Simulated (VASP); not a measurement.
TiZn3:

```
Zn Ti
1.0
     3.88083    0.00000    0.00000
     0.00000    3.88083    0.00000
     0.00000    0.00000    3.88083
Zn Ti
3 1
Direct
  0.50000 0.00000 0.50000
  0.50000 0.50000 0.00000
  0.00000 0.50000 0.50000
  0.00000 0.00000 0.00000
```

The cell comes from a database or a generator and needn't be the stable form of this composition.

```yaml
Program: VASP 6.6.1
Task: relaxation of cell and atoms
Functional: PBE
Potentials_or_basis: VASP PAW PBE potentials, release 64 (Zn, Ti_pv)
Cutoff: 600 eV
k_mesh: 5 × 5 × 5
Occupations: fermi-dirac, width 0.05 eV
Spin: no spin polarisation
```

At the start: pressure 3.7 GPa; volume 14.61 Å³/atom.

**Question.** Where does the relaxation end?

**Answer.** Over 3 steps the energy falls by 5.6 meV/atom and the volume is 15.12 Å³/atom (+3.5 %); space group Pm-3m (No. 221, to 0.05 Å).

The path:
```
step  energy change (eV)  largest force (eV/Å)  pressure (GPa)  volume (Å³)
   1              0.0000                0.0000            3.71        58.45
   2             -0.0187                0.0000           -1.34        61.36
   3             -0.0225                0.0000           -0.04        60.47
```

Final structure:
```
Zn Ti
1.0
     3.92509    0.00000    0.00000
     0.00000    3.92509    0.00000
     0.00000    0.00000    3.92509
Zn Ti
3 1
Cartesian
  1.9625 0.0000 1.9625
  1.9625 1.9625 0.0000
  0.0000 1.9625 1.9625
  0.0000 0.0000 0.0000
```

Run time: the PBE cell relaxation behind this (4 atoms in its input) took 62 s of wall time on one MPI rank of Intel Xeon Platinum 8175M (Skylake/Cascade Lake). Launch command: `mpirun -np 1 vasp_std > vasp.out`. The host was shared with other jobs, which can slow a run.
